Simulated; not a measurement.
**MoIr: a closer look at a trial structure**

Aim: for this structure of MoIr, see whether it has a gap, which orbitals make up the states near it and how charge is shared, tighten the relaxation, test it by its phonons and repeat the electronic structure at other levels of theory.

Computed with an electronic-structure code (DFT PBE, scalar-relativistic, plane waves, PAW, unless a step names another level, unless a step's input says otherwise).

1 further run of the same task is left out (set aside as unsound or not needed).

### 1 The structure to begin with

The structure is orthorhombic, space group Pmma (No. 51). The conventional cell has a = 4.456 Å, b = 2.773 Å, c = 4.843 Å, α = 90.00°, β = 90.00°, γ = 90.00°. Mo (site symmetry mm2) is surrounded by 8 Ir at 2.73 to 2.81 Å and 4 Mo at 2.77 Å. Ir (site symmetry mm2) has 8 Mo at 2.73 to 2.81 Å and 4 Ir at 2.77 to 2.80 Å as nearest neighbours.

Coordinates:

```cif
data_structure
_symmetry_space_group_name_H-M 'P 1'
_symmetry_Int_Tables_number 1
_cell_length_a 4.4557
_cell_length_b 2.7733
_cell_length_c 4.8433
_cell_angle_alpha 90.000
_cell_angle_beta 90.000
_cell_angle_gamma 90.000
_cell_volume 59.85
loop_
_atom_site_label
_atom_site_type_symbol
_atom_site_fract_x
_atom_site_fract_y
_atom_site_fract_z
_atom_site_occupancy
Mo1 Mo 0.25000 0.00000 0.17050 1
Mo2 Mo 0.75000 0.00000 0.82950 1
Ir1 Ir 0.25000 0.50000 0.67543 1
Ir2 Ir 0.75000 0.50000 0.32457 1
```

At a tolerance of 0.05 Å it has space group Pmma (No. 51); it has 14.96 Å³/atom, an uncorrected energy of -0.33 eV/atom over the elements.

### 2 Static run: bands, density of states and charges

File input.yaml:

```yaml
crystal:
  lattice:
    - [4.4556898795, 0.0, 0.0]
    - [0.0, 2.7732616795, 0.0]
    - [0.0, 0.0, 4.843320114]
  atoms:
    - { symbol: Mo, position: [0.25, 0.0, 0.1705048092] }
    - { symbol: Mo, position: [0.75, 0.0, 0.8294951908] }
    - { symbol: Ir, position: [0.25, 0.5, 0.6754333976] }
    - { symbol: Ir, position: [0.75, 0.5, 0.3245666024] }
basis:
  ecutwfc: 420
kpoints:
  mp_grid: { grid: [10, 16, 10] }
  band_path:
    path:
      - [[0.0, 0.0, 0.0], [0.5, 0.0, 0.0], [0.5, 0.5, 0.0], [0.0, 0.5, 0.0], [0.0, 0.0, 0.0], [0.0, 0.0, 0.5], [0.5, 0.0, 0.5], [0.5, 0.5, 0.5], [0.0, 0.5, 0.5], [0.0, 0.0, 0.5]]
      - [[0.5, 0.0, 0.0], [0.5, 0.0, 0.5]]
      - [[0.0, 0.5, 0.0], [0.0, 0.5, 0.5]]
      - [[0.5, 0.5, 0.0], [0.5, 0.5, 0.5]]
    npoints: 14
hamiltonian:
  xc: pbe
scf:
  occupations: { method: gaussian, width: 0.1 }
  n_extra_bands: 10
output:
  forces: true
  stress: true
  eigenvalues: true
  populations: true
  dos: { projected: true, de: 0.02, nscf_kmesh: { grid: [12, 20, 12] } }
  bader: true
  write_density: true
  write_potential: true
  elf: true
  volumetric_format: npy
```

Started as:

```bash
$ dft run input.yaml --threads 1 --pin off --max-ram 2560MiB --backend cpu --events-out ev --progress --plain --runs-dir out
```

Output:

```text
Warning: RAYON_NUM_THREADS=1 ignored (pool sized by the plan → 1); use --threads N
scf.n_extra_bands = 10 over 31 filled bands (N_el = 62.0): the run solves 41 bands
Engine: dft, x86_64-unknown-linux-gnu
Pseudopotentials: kind: paw
Pseudopotential: Mo, paw, valence charge 14, recommended cutoff 420 eV (normal), Mo.paw
Pseudopotential: Ir, paw, valence charge 17, recommended cutoff 420 eV (normal), Ir.paw
Functional definition: PBE
  parameter kappa = 0.804
  parameter beta = 0.06672455060314922
  exchange = pbe_x(kappa = kappa, mu = beta*pi^2/3)
  correlation = pbe_c(beta = beta)
Crystal: 4 atoms, lattice volume = 59.848 Å³
Basis set: ecut = 420 eV, 1167 PW (Γ), exchange–correlation on 60×40×72 points (8 copies of the dense FFT grid, shifted against one another)
Bands: 41, of which v1, the nominal top of the filled ones, is band 31 counted from 1 (30 counted from 0)
Symmetry: 8 space group operations
Space group: Pmma (ITA 51), of the structure as read, at distance tolerance 3.9e-5 Å
k-points: 324 of 1600
Non-local potential: Mo, projectors of the file, l = 0: 3, l = 1: 2, l = 2: 2, l = 3: 1
Non-local potential: Ir, projectors of the file, l = 0: 3, l = 1: 2, l = 2: 2, l = 3: 1
PAW form: soft (Blöchl's): semilocal exchange-correlation on the pseudo side does not see the compensation charge
PAW one-centre angular grid: Mo, 590 points (default); XC on 64 Gauss nodes
PAW one-centre angular grid: Ir, 590 points (default); XC on 64 Gauss nodes
Initial density: superposition of atomic densities (neutral atoms: chi_scale 0, normalization atom), corrected by the library's trained network
Initial wavefunctions: pseudopotential atomic-orbital guess
Functional: x = pbe(κ = 0.804, μ = 0.2195149727645171), c = pbe(β = 0.06672455060314922)
SCF iter   1: F=—  HF=-33784.003997 eV  |F-HF|=—  |Δ(HF+E_count)|=         —  Δρ=8.57e-3  dr2=3.45e-2  ethr=1.77e-3  ⟨swp⟩=5.6  Hψ=47662  notcnv=0  defer=82
preconditioner: auto → Kerker (q_TF=auto, 2.744 Å⁻¹)  [metal: Δε(μ)=0.005 eV  Ē_g=6.951 eV  σ=0.100 eV  W_gap=0.03  n_scr=20 (ndim 8)  ℏωp=26.3 eV  f_vac=0.000  D(μ)=2.47/eV (n_scr^D=20)]
SCF iter   2: F=—  HF=-33784.008018 eV  |F-HF|=—  |Δ(HF+E_count)|=   4.02e-3  Δρ=4.96e-3  dr2=1.22e-2  ethr=5.56e-5  ⟨swp⟩=1.6  Hψ=16852  notcnv=0  defer=92
SCF iter   3: F=—  HF=-33784.008894 eV  |F-HF|=—  |Δ(HF+E_count)|=   8.75e-4  Δρ=4.38e-4  dr2=8.61e-5  ethr=1.96e-5  ⟨swp⟩=1.7  Hψ=14502  notcnv=0  defer=92
SCF iter   4: F=—  HF=-33784.008860 eV  |F-HF|=—  |Δ(HF+E_count)|=   3.44e-5  Δρ=9.78e-5  dr2=9.29e-6  ethr=1.39e-7  ⟨swp⟩=2.1  Hψ=18693  notcnv=0  defer=92
SCF iter   5: F=—  HF=-33784.008859 eV  |F-HF|=—  |Δ(HF+E_count)|=   8.21e-7  Δρ=3.47e-5  dr2=6.84e-7  ethr=1.50e-8  ⟨swp⟩=1.1  Hψ=12621  notcnv=0  defer=92
SCF iter   6: F=-33784.008859 eV  HF=-33784.008859 eV  |F-HF|=9.99e-9  |Δ(HF+E_count)|=   1.27e-8  Δρ=5.85e-6  dr2=2.46e-8  ethr=1.61e-10  ⟨swp⟩=11.7  Hψ=79479  notcnv=0
SCF 1 converged in 6 iterations: F = -33784.008859 eV  dr2 = 2.46e-8
NSCF: frozen V_eff on 172 k-points
NSCF: frozen V_eff on 539 k-points
SCF converged after 6 iterations
Free energy (F): -33784.008859 eV
Harris-Foulkes:  -33784.008859 eV  (|F-HF|=9.99e-9)
Internal energy: -33783.996540 eV  (E = F + TS)
E sigma→0 (E₀):  -33784.002699 eV
Entropy (-TS):   -0.012319 eV (-3.080 meV/atom)
Fermi energy:    22.758126 eV
--- Per-component energies (eV) ---
  E_band       = -304.517863
  E_kinetic    = 2126.165424
  E_local      = -3829.195128  (includes V_loc(G=0)·N_el)
  E_nonlocal   = 429.616660
  E_hartree    = 1389.444565
  E_xc         = -903.536517
  E_vxc        = -1059.076227  (∫ρ·V_xc dr)
  E_paw        = -24848.724464  (= ΣΔE_a)
  E_vpaw       = -750.918582  (= ΣTr[D̂ρ^β])
  E_aug_tail   = 0.000199  (compensation charges beyond the density's cutoff)
  E_ewald      = -8147.767279
  E_smearing   = -0.012319  (= −TS)
  E_closure    = 0.000000  (closes the sum)
  Σ components = -33784.008859   (vs F -33784.008859, Δ=0.00e0)
--- Forces (eV/Å), atoms counted from 1 ---
  atom   1  Mo    -0.00000000    -0.00000000    -0.00087567
  atom   2  Mo     0.00000000     0.00000000     0.00087567
  atom   3  Ir     0.00000000    -0.00000000     0.00058540
  atom   4  Ir    -0.00000000     0.00000000    -0.00058540
  max |Σ_I F_I| component: 0.00e0 eV/Å
--- Stress (GPa, compression-positive) ---
        0.009710      -0.000000      -0.000000
       -0.000000       0.001310      -0.000000
       -0.000000      -0.000000      -0.000917
  P = ⅓ Tr σ = 0.0034 GPa (0.034 kbar)
--- Band table (eV; the first three rows and the last of 324) ---
  k-point 0: bands = ["-69.4107", "-69.3964", "-38.1656", "-38.0693", "-26.3860", "-26.3227", "-26.2260", "-26.2011", "-26.1382", "-26.1115", "-12.4362", "-12.3553", "-12.1085", "-11.9309", "-11.7908", "-11.7173", "13.9557", "16.2815", "16.8014", "17.3179", "17.3463", "20.1314", "20.3109", "20.4733", "20.5249", "21.0503", "21.2190", "21.4052", "21.5912", "21.6574", "21.9354", "22.4787", "23.6967", "24.9117", "25.4143", "25.6071", "26.0020", "26.2413", "27.5200", "29.1096", "30.9936"]
  k-point 1: bands = ["-69.4107", "-69.3964", "-38.1657", "-38.0694", "-26.3857", "-26.3219", "-26.2255", "-26.2014", "-26.1381", "-26.1115", "-12.4361", "-12.3561", "-12.1123", "-11.9312", "-11.7911", "-11.7173", "14.0454", "16.3338", "16.8420", "17.3308", "17.4139", "20.1230", "20.1577", "20.5410", "20.6303", "21.0262", "21.2758", "21.3166", "21.5491", "21.5500", "21.9210", "22.3989", "23.2062", "25.4251", "25.4681", "25.5543", "25.8469", "26.2468", "26.7272", "30.0045", "30.9265"]
  k-point 2: bands = ["-69.4106", "-69.3964", "-38.1659", "-38.0697", "-26.3849", "-26.3198", "-26.2244", "-26.2023", "-26.1378", "-26.1117", "-12.4358", "-12.3582", "-12.1223", "-11.9319", "-11.7919", "-11.7173", "14.3046", "16.4539", "16.9613", "17.3705", "17.6134", "19.7769", "20.2344", "20.7216", "20.7364", "20.8875", "21.0259", "21.4088", "21.4321", "21.4353", "21.8378", "22.1210", "22.6929", "25.0883", "25.4523", "25.4534", "25.5841", "26.2615", "26.6335", "30.7940", "31.4229"]
  k-point 323: bands = ["-69.3871", "-69.3871", "-38.0235", "-38.0235", "-26.4623", "-26.4623", "-26.3314", "-26.3314", "-26.1656", "-26.1656", "-12.5617", "-12.5617", "-12.3344", "-12.3344", "-11.9056", "-11.9056", "16.5873", "16.5873", "16.8384", "16.8384", "18.4086", "18.4086", "18.5041", "18.5041", "21.6765", "21.6765", "23.0226", "23.0226", "23.3118", "23.3118", "23.9752", "23.9752", "24.7412", "24.7412", "26.0339", "26.0339", "26.5998", "26.5998", "27.0302", "27.0302", "31.3569"]
--- Löwdin populations: 4 sites ---
  site symbol       q [e]
     0     Mo     14.0672
     1     Mo     14.0672
     2     Ir     16.6820
     3     Ir     16.6820
  spilling = 0.008090 (of n_electrons = 62.000000)
--- Bader charges: 4 sites ---
  site symbol  charge [e]  shift [e]
     0     Mo      0.7974     0.0005
     1     Mo      0.7973     0.0005
     2     Ir     -0.7973     0.0005
     3     Ir     -0.7973     0.0005
  estimated error of the sums over rays = 6.9e-4 e
```

Wall time 5.7 min (1 thread of Intel Xeon at 2.50GHz (Skylake/Cascade Lake), shared host); peak memory 1 GiB.

By site:

```tsv
atom	Löwdin electrons	Bader charge (e)	Bader volume (Å³)
Mo1	14.07	+0.80	12.9
Mo2	14.07	+0.80	12.9
Ir3	16.68	-0.80	17.1
Ir4	16.68	-0.80	17.1
```

The Löwdin counts miss 0.50 of the 62 electrons, which the atomic orbitals do not span, so they are no charges.

bands.tsv at the labelled points (eV, zero at the Fermi level; the bands nearest the Fermi level):

```
point  band 28  band 29  band 30  band 31  band 32  band 33  band 34  band 35
    Γ    -1.35    -1.17    -1.10    -0.82    -0.28     0.94     2.15     2.66
    X    -1.93    -0.89    -0.89     0.55     0.55     1.55     1.55     1.91
    S    -1.83    -1.30    -1.30     0.00     0.00     1.93     1.93     3.44
    Y    -1.25    -1.08    -0.93    -0.14     1.25     1.82     1.89     3.19
    Γ    -1.35    -1.17    -1.10    -0.82    -0.28     0.94     2.15     2.66
    Z    -1.65    -1.23    -0.84    -0.83    -0.75    -0.60     0.74     1.22
    U    -1.65    -1.64    -1.64    -0.90    -0.90     1.26     1.26     1.58
    R     0.26     0.55     0.55     1.22     1.22     1.98     1.98     3.28
    T    -1.20    -1.04    -0.48     1.80     2.13     2.20     3.22     3.60
    Z    -1.65    -1.23    -0.84    -0.83    -0.75    -0.60     0.74     1.22
    X    -1.93    -0.89    -0.89     0.55     0.55     1.55     1.55     1.91
    U    -1.65    -1.64    -1.64    -0.90    -0.90     1.26     1.26     1.58
    Y    -1.25    -1.08    -0.93    -0.14     1.25     1.82     1.89     3.19
    T    -1.20    -1.04    -0.48     1.80     2.13     2.20     3.22     3.60
    S    -1.83    -1.30    -1.30     0.00     0.00     1.93     1.93     3.44
    R     0.26     0.55     0.55     1.22     1.22     1.98     1.98     3.28
```

States per cell in windows of 1 eV, from dos.tsv and pdos.tsv (zero at the Fermi level):

```
from  to  total  Mo 5s  Mo 4d  Ir 6s  Ir 5d
  -8  -7   0.40   0.15   0.02   0.19   0.02
  -7  -6   1.51   0.21   0.38   0.51   0.36
  -6  -5   4.16   0.26   1.27   0.35   2.21
  -5  -4   4.94   0.27   1.37   0.12   3.09
  -4  -3   4.15   0.12   1.16   0.10   2.68
  -3  -2   5.42   0.12   1.71   0.15   3.31
  -2  -1   4.98   0.15   2.19   0.11   2.38
  -1   0   4.34   0.17   2.34   0.09   1.52
   0   1   2.21   0.06   1.29   0.04   0.69
   1   2   3.83   0.05   2.26   0.07   1.37
   2   3   4.52   0.09   3.02   0.11   1.20
   3   4   2.85   0.17   1.78   0.18   0.58
   4   5   1.09   0.18   0.36   0.18   0.14
   5   6   1.11   0.22   0.24   0.21   0.08
```

A further 32 or so states lie below the table's range.

Density in a lattice plane of the grid's cell (edges 2.77 and 4.84 Å, at 0.250 of the third edge), which holds Mo and Ir.

Values in e/Å³, 12 rows by 6 columns:
```
0.35 0.37 0.44 0.51 0.44 0.37
0.31 0.48 1.38 2.47 1.38 0.48
0.37 0.88 4.89 7.96 4.89 0.88
0.41 1.15 6.57 8.97 6.57 1.15
0.35 0.78 4.10 6.97 4.10 0.78
0.28 0.41 1.03 1.74 1.03 0.41
0.36 0.35 0.38 0.42 0.38 0.35
1.83 0.98 0.37 0.29 0.37 0.98
5.91 3.67 0.71 0.32 0.71 3.67
6.41 5.24 1.04 0.35 1.04 5.24
5.64 3.41 0.66 0.30 0.66 3.41
1.38 0.79 0.36 0.30 0.36 0.79
```
Columns run along the first of these edges and rows up along the second, over one cell in 6 and 12 even steps from the bottom left corner. Atoms in the plane (fractional): Mo at (0.00, 0.17), Ir at (0.50, 0.68).

ELF in the same plane.

Values, 12 rows by 6 columns:
```
0.19 0.27 0.37 0.34 0.37 0.27
0.32 0.30 0.41 0.51 0.41 0.30
0.34 0.28 0.64 0.62 0.64 0.28
0.39 0.32 0.64 0.35 0.64 0.32
0.40 0.32 0.62 0.64 0.62 0.32
0.36 0.34 0.38 0.43 0.38 0.34
0.19 0.24 0.32 0.31 0.32 0.24
0.55 0.34 0.21 0.33 0.21 0.34
0.68 0.69 0.29 0.30 0.29 0.69
0.31 0.72 0.40 0.31 0.40 0.72
0.70 0.70 0.28 0.31 0.28 0.70
0.45 0.28 0.25 0.39 0.25 0.28
```
Columns run along the first of these edges and rows up along the second, over one cell in 6 and 12 even steps from the bottom left corner. Atoms in the plane (fractional): Mo at (0.00, 0.17), Ir at (0.50, 0.68).

Both are smooth fields of the valence electrons: close to the nuclei they are not physical.

### 3 Relaxing to 0.001 eV/Å, on the response runs' mesh and smearing

File input.yaml:

```yaml
crystal:
  lattice:
    - [4.4556898795, 0.0, 0.0]
    - [0.0, 2.7732616795, 0.0]
    - [0.0, 0.0, 4.843320114]
  atoms:
    - { symbol: Mo, position: [0.25, 0.0, 0.1705048092] }
    - { symbol: Mo, position: [0.75, 0.0, 0.8294951908] }
    - { symbol: Ir, position: [0.25, 0.5, 0.6754333976] }
    - { symbol: Ir, position: [0.75, 0.5, 0.3245666024] }
basis:
  ecutwfc: 420
kpoints:
  mp_grid: { grid: [10, 16, 10] }
hamiltonian:
  xc: pbe
scf:
  occupations: { method: fermi_dirac, width: 0.15 }
output:
  forces: true
  stress: true
  eigenvalues: true
relax:
  adjacent_minimum: "off"
  f_tol: 0.001
  max_steps: 60
  cell: { stress_tol: 0.01 }
```

Started as:

```bash
$ dft run input.yaml --threads 1 --pin off --max-ram 2560MiB --backend cpu --events-out ev --progress --plain --runs-dir out
```

Output, cut to the lines that bear on the results:

```text
Warning: RAYON_NUM_THREADS=1 ignored (pool sized by the plan → 1); use --threads N
band count auto-derived: 39 (N_el = 62.0; filled up to band 31; 38 by the electrons, moments and atoms)
[...]
[... 4 set-up lines as earlier in the session ...]
[...]
Crystal: 4 atoms, lattice volume = 59.848 Å³
Basis set: ecut = 420 eV, 1167 PW (Γ), exchange–correlation on 60×40×72 points (8 copies of the dense FFT grid, shifted against one another)
Bands: 39, of which v1, the nominal top of the filled ones, is band 31 counted from 1 (30 counted from 0)
[... 2 set-up lines as earlier in the session ...]
k-points: 324 of 1600
[...]
--- Stress (GPa, compression-positive) ---
        0.007788      -0.000000      -0.000000
       -0.000000       0.002349      -0.000000
       -0.000000      -0.000000       0.003248
  P = ⅓ Tr σ = 0.0045 GPa (0.045 kbar)
--- Band table (eV; the first three rows and the last of 324) ---
[...]
--- Relaxed structure (5 steps of the walk, 4 accepted, 1 SCFs on fresh bases) ---
  F+E_penalty+E_count = -33784.10345735 eV   max|allowed force component| = 4.425e-4 eV/Å   (the final SCF, on the basis selected at the relaxed cell)
  cell:  # Å, volume = 59.9198 Å³
    - [4.45444642520127, 2.8519974545370945e-33, 5.265226069914636e-33]
    - [1.7751090099625207e-33, 2.773852325628735, 4.3694991014462045e-33]
    - [5.723283266751134e-33, 7.631044355668179e-33, 4.84945592087655]
  atoms:
    - { symbol: Mo, position: [0.25, 2.0833915082270232e-34, 0.1705391776600549] }
    - { symbol: Mo, position: [0.7500000000000001, -2.0833915082270172e-34, 0.8294608223399452] }
    - { symbol: Ir, position: [0.25, 0.5000000000000001, 0.6749743649062963] }
    - { symbol: Ir, position: [0.7500000000000001, 0.5000000000000001, 0.3250256350937036] }
```

Run time: 10 min. Hardware: 1 thread of Intel Xeon at 2.50GHz (Skylake/Cascade Lake), shared host; peak memory 0.79 GiB.

The steps of the relaxation:

| step | energy from step 1 (eV/cell) | largest force component (eV/Å) | pressure (GPa) | volume (Å³) |
| --- | --- | --- | --- | --- |
| 1 | 0.0000 | 0.0394 | 0.38 | 59.85 |
| 2 | 0.0006 | 0.0536 | -0.82 | 60.08 |
| 3 | -0.0002 | 0.0034 | -0.01 | 59.92 |
| 4 | -0.0002 | 0.0014 | -0.01 | 59.92 |
| 5 | -0.0002 | 0.0004 | 0.01 | 59.92 |
| 6 | -0.0003 | 0.0004 | 0.00 | 59.92 |

Step 1 is the start. Step 6 repeats the geometry before it on a plane-wave basis chosen anew for that cell, so its energy need not be comparable with the rows above. Step 2 was tried and not accepted.

|  | before | after | change |
| --- | --- | --- | --- |
| a (Å) | 4.456 | 4.454 | 0.0 % |
| b (Å) | 2.773 | 2.774 | 0.0 % |
| c (Å) | 4.843 | 4.849 | +0.1 % |
| volume (Å³/atom) | 14.96 | 14.98 | +0.1 % |
| shortest distance (Å) | 2.728 | 2.729 | 0.0 % |
| space group (0.01 Å) | Pmma | Pmma | same |

Forces and stress were held to the start's 8 operations: a distortion of lower symmetry was not tested.

### 4 Changed: pseudopotentials.kind nc, pseudopotentials.accuracy standard, ecutwfc left out

File input.yaml:

```yaml
crystal:
  lattice:
    - [4.4544464252, 0.0, 0.0]
    - [0.0, 2.7738523256, 0.0]
    - [0.0, 0.0, 4.8494559209]
  atoms:
    - { symbol: Mo, position: [0.25, 0.0, 0.1705391777] }
    - { symbol: Mo, position: [0.75, 0.0, 0.8294608223] }
    - { symbol: Ir, position: [0.25, 0.5, 0.6749743649] }
    - { symbol: Ir, position: [0.75, 0.5, 0.3250256351] }
kpoints:
  mp_grid: { grid: [10, 16, 10] }
hamiltonian:
  xc: pbe
  pseudopotentials: { kind: nc, accuracy: standard }
scf:
  occupations: { method: fermi_dirac, width: 0.15 }
output:
  forces: true
  eigenvalues: true
  stress: true
```

Started as:

```bash
$ dft run input.yaml --threads 1 --pin off --max-ram 2560MiB --backend cpu --events-out ev --progress --plain --runs-dir out
```

Output, cut to the lines that bear on the results:

```text
Warning: RAYON_NUM_THREADS=1 ignored (pool sized by the plan → 1); use --threads N
band count auto-derived: 39 (N_el = 62.0; filled up to band 31; 38 by the electrons, moments and atoms)
[...]
Pseudopotentials: kind: nc
Pseudopotential: Mo, nc, valence charge 14, recommended cutoff 1088.45545 eV (normal), Mo.nc.paw (PseudoDojo's, or run here from an input of PseudoDojo's; its table is named by hamiltonian.pseudopotentials.accuracy)
Pseudopotential: Ir, nc, valence charge 17, recommended cutoff 925.187132 eV (normal), Ir.nc.paw (PseudoDojo's, or run here from an input of PseudoDojo's; its table is named by hamiltonian.pseudopotentials.accuracy)
[... 1 set-up line as earlier in the session ...]
[...]
Crystal: 4 atoms, lattice volume = 59.920 Å³
Basis set: ecut = 1088.45545 eV, 4871 PW (Γ), exchange–correlation on 96×60×108 points (8 copies of the dense FFT grid, shifted against one another)
[...]
k-points: 324 of 1600
[...]
SCF iter   1: F=—  HF=-10095.994367 eV  |F-HF|=—  |Δ(HF+E_count)|=         —  Δρ=1.11e-1  dr2=1.18e1  ethr=3.10e-3  ⟨swp⟩=6.7  Hψ=48582  notcnv=0
[...]
SCF iter   8: F=-10093.493032 eV  HF=-10093.493032 eV  |F-HF|=3.69e-8  |Δ(HF+E_count)|=   3.45e-7  Δρ=1.04e-5  dr2=5.43e-8  ethr=1.61e-10  ⟨swp⟩=6.8  Hψ=76569  notcnv=0
[...]
SCF converged after 8 iterations
Free energy (F): -10093.493032 eV
[...]
E sigma→0 (E₀):  -10093.386937 eV
Entropy (-TS):   -0.212189 eV (-53.047 meV/atom)
Fermi energy:    22.942410 eV
[...]
--- Forces (eV/Å), atoms counted from 1 ---
  atom   1  Mo     0.00000000     0.00000000     0.00990916
  atom   2  Mo     0.00000000     0.00000000    -0.00990916
  atom   3  Ir     0.00000000     0.00000000    -0.01119657
  atom   4  Ir     0.00000000     0.00000000     0.01119657
[...]
--- Stress (GPa, compression-positive) ---
       -0.057097       0.000000       0.000000
        0.000000      -0.071202       0.000000
        0.000000       0.000000      -0.070233
  P = ⅓ Tr σ = -0.0662 GPa (-0.662 kbar)
--- Band table (eV; the first three rows and the last of 324) ---
[...]
```

Wall time 4.8 min (1 thread of Intel Xeon at 2.50GHz (Skylake/Cascade Lake), shared host); peak memory 1.6 GiB.

```tsv
run	ending	energy change	pressure (GPa)	gap (eV)	force (eV/Å)	cycles	time
step 3	converged	-	0.0	0.00	0.00	44	10 min
variant	converged	not comparable	-0.1	0.00	0.01	8	4.8 min
```

After a change of potentials the difference of the totals has no physical meaning; pressure, gap, moments and forces, where computed, barely move.

(Part 1 of 2 ends here.)
